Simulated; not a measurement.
# BP (F-43m): gap, valleys and masses

```yaml
crystal:
  lattice:
    - [0.00000, 2.26007, 2.26007]
    - [2.26007, 0.00000, 2.26007]
    - [2.26007, 2.26007, 0.00000]
  atoms:
    - { symbol: B, position: [0.00000, 0.00000, 0.00000] }
    - { symbol: P, position: [0.75000, 0.75000, 0.75000] }
```

Unless marked otherwise, the numbers come from PBEsol, all-electron LAPW, scalar-relativistic. k mesh 8×8×8, fixed occupations, basis error target 1 meV/atom. The cell was relaxed by PAW under this functional.

Extrema are searched on a 16×16×16 mesh and refined by Newton steps; masses come from band slopes 0.005 Å⁻¹ away, 1/m* = (1/ħ²) d²E/dk², negative for holes (the finite step makes the lightest masses up to about 3 % heavy). k is in units of the reciprocal vectors.

(1) Where are the band edges, and is the gap direct?

(2) What are the electron masses at the edge?

(3) Several bands lie at or near the hole edge, or its surface isn't an ellipsoid. What are the masses by direction?

(4) Along the Cartesian direction 011 the conduction slope is 0.1714 eV·Å one step out. What is it four steps out, and what does that say?

(5) What electronic dielectric constant and refractive index follow from the same bands (independent particles)?

(6) What gap does PAW give in the same cell?

(7) Cells strained by ±0.5 % (all lengths, zz alone, equal engineering shears γ in yz, zx, xy; ions relaxed) give deformation potentials. How do the edge levels move, in eV per unit strain against the centre of the top valence set?

## Answers

(1) The valence maximum lies at Gamma (0.000, 0.000, 0.000) and the conduction minimum at (0.000, 0.417, 0.417), so the Kohn-Sham gap of 1.115 eV is indirect; the least direct gap on the mesh is 3.383 eV.

(2) The principal masses are 0.222, 0.222, 1.27 mₑ. One valley has a density-of-states mass (m₁m₂m₃)^(1/3) = 0.398; 6 valleys give N^(2/3) times that, 1.31; the direction-averaged conductivity mass 3/Σ(1/mᵢ) is 0.306 mₑ.

(3) 

```
direction  branch from the edge  its level at the point (eV from the edge)   m*/mₑ
      100                     1                                      0.000  -0.345
      100                     2                                      0.000  -0.251
      100                     3                                      0.000  -0.251
      110                     1                                      0.000   -2.55
      110                     2                                      0.000  -0.251
      110                     3                                      0.000  -0.154
      111                     1                                      0.000  -0.629
      111                     2                                      0.000  -0.629
      111                     3                                      0.000   -0.13
     11-2                     1                                      0.000  -0.942
     11-2                     2                                      0.000  -0.358
     11-2                     3                                      0.000  -0.142
```

(4) 0.6777 eV·Å, 3.954 times the first; a parabola would give 4, so the band is nearly parabolic here.

(5) ε∞ = (9.71, 9.71, 9.71), so n ≈ √ε∞ = 3.12 (mean over directions) well under the gap and the normal reflectivity is ((n − 1)/(n + 1))² = 0.264. With the conductivity mass, a hydrogenic donor screened by ε∞ alone would bind by 13.6 eV × m*/ε∞² = 44 meV; static screening by the ions makes it shallower. Local fields, left out here, lower ε∞ by several per cent.

(6) 1.112 eV, -3 meV from the LAPW value.

(7) 

```
  point               k        side  bands  level (eV)  d/dlnV  d/dε_zz   d/dγ  split/ε_zz  split/γ
  Gamma  0.00 0.00 0.00     valence      3       0.000    0.00     0.00  0.00*        9.84    13.64
general  0.00 0.42 0.42     valence      2      -4.019    3.49     0.07   0.00        2.15    16.87
general  0.00 0.42 0.42  conduction      1       1.115    1.38    -2.89   0.01           –        –
general  0.42 0.42 0.00     valence      2      -4.019    3.49    10.32   0.00        0.00    16.87
general  0.42 0.42 0.00  conduction      1       1.115    1.38     9.91   0.01           –        –
      X  0.50 0.50 0.00     valence      2      -4.178    3.61    10.63  0.00*        0.00    17.01
      X  0.50 0.50 0.00  conduction      1       1.209    1.93     9.34  0.02*           –        –
      X  0.50 0.00 0.50     valence      2      -4.178    3.61     0.10  0.00*        1.98    17.01
      X  0.50 0.00 0.50  conduction      1       1.209    1.93    -1.77  0.02*           –        –
      L  0.00 0.50 0.00     valence      2      -1.775    1.20     1.20  -3.63       13.02     5.22
      L  0.00 0.50 0.00  conduction      1       3.797   -5.99    -5.98  -6.96           –        –
      L  0.50 0.50 0.50     valence      2      -1.775    1.20     1.20  10.88       13.02     0.00
      L  0.50 0.50 0.50  conduction      1       3.797   -5.99    -5.98  20.84           –        –
```

For the triplet at Γ the single level moves against the pair by 3bε_zz and by 3√3 d (γ/2), so b = -3.28 eV and d = -5.25 eV.

Sets with another level within 0.15 eV are left out, since it mixes in under strain; the reference set stays in any case. Entries marked * vanish by symmetry to first order; what they show is the residue of the finite step. These cells use a basis error target of 0.5 meV/atom.

Limits of these numbers: semilocal gaps are low, and what follows the gap (onsets, screening, light masses) shifts with it; without spin-orbit coupling, bands that meet at the valence top are not the light and heavy holes of experiment; the frozen-core PAW files of the compared runs were fitted under PBE, their cores solved anew for this functional.

Cost: 12 timed runs behind this (inputs of 2 atoms) took 1.1 to 21 s of wall time each (median 7.4 s), on one thread of Intel Xeon Platinum 8488C (Sapphire Rapids). Among them: PBEsol band structure, 21 s. Launch command: `dft run input.yaml --threads 1 --pin off --max-ram 3072MiB --backend cpu --events-out ev --progress --plain --runs-dir out`. The hosts were shared, and the program was a development build.
